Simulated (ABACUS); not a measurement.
## Nb3Au in ABACUS: the effect of strain along c

Crystal: Nb3Au.

```xyz
8
Lattice="5.2150 0.0000 0.0000 0.0000 5.2150 0.0000 0.0000 0.0000 4.9021" Properties=species:S:1:pos:R:3 pbc="T T T"
Au    2.6075    0.0000    2.4510
Au    0.0000    2.6075    0.0000
Nb    0.0000    0.0000    1.2255
Nb    0.0000    0.0000    3.6766
Nb    2.6075    3.9112    0.0000
Nb    2.6075    1.3037    0.0000
Nb    1.3037    2.6075    2.4510
Nb    3.9112    2.6075    2.4510
```

The cell isn't the ideal one: cell strained by -0.06 along c.

Alike in all runs:

```yaml
Program: ABACUS 3.10.1
Task: single point
Functional: PBE
Potentials_or_basis: PseudoDojo NC SR 0.4.1 PBE standard
Cutoff: 1361 eV
Density_cutoff: 5442 eV
Basis: DZP LCAO (the cutoffs set its grid)
k_mesh: 4 × 4 × 4
Occupations: fermi-dirac, width 0.05 eV
Spin: no spin polarisation
Radial_cutoff_of_the_potentials_pseudo_rcut: 7 bohr
Orbital_files: Au Au_confined-atom_7au_3s2p2d1f.orb, Nb Nb_confined-atom_7au_3s2p2d1f.orb
SCF_threshold_on_the_density: 1e-07
Max_SCF_steps: 100
Eigensolver: genelpa
Mixing: broyden
```

**Question.** One run gave: pressure -7.1 GPa. Which strain along c did it use?
A. 0.06
B. -0.06
C. -0.03
D. 0
E. 0.03

**Answer.** A.

```tsv
strain along c	pressure (GPa)
-0.06	16.7
-0.03	8.5
0	2.0
0.03	-3.1
0.06	-7.1
```

Caveats: the atomic orbitals were generated for these runs and aren't a published set; the basis of atomic orbitals isn't converged, which shifts pressures, moduli and gaps.

Cost: 5 timed runs behind this (PBE single point; inputs of 8 atoms) needed 11 to 15 s of wall time each (median 15 s), on 4 MPI ranks of Intel Xeon 6975P-C (Granite Rapids). The hosts were shared with other jobs.
